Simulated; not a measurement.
CuPd (Skaergaardite):

```
CELL_PARAMETERS angstrom
2.98800 0.00000 0.00000
0.00000 2.98800 0.00000
0.00000 0.00000 2.98800
ATOMIC_POSITIONS crystal
Pd 0.50000 0.50000 0.50000
Cu 0.00000 0.00000 0.00000
```

Base run:

- Program: an electronic-structure code
- Functional: r2SCAN
- Potentials or basis: all-electron LAPW, scalar-relativistic
- Cutoff: 296 eV
- Density cutoff: 1185 eV
- Basis error allowed: 0.001 eV/atom
- k mesh: 9 × 9 × 9
- Occupations: fermi-dirac, width 0.05 eV
- Spin: no spin polarisation

Its results: pressure -1.3 GPa.

**Question.** The run is repeated on the same cell with these changes: functional from r2SCAN to LDA. What comes out?

**Answer.** Pressure -10.5 GPa.

Not every run made on this cell is shown here.

Cost: of two timed runs behind this, the shorter took 14 s of wall time and the longer 16 s, on one thread of Arm Neoverse V1 or Arm Neoverse V2. Shared hosts; development build.
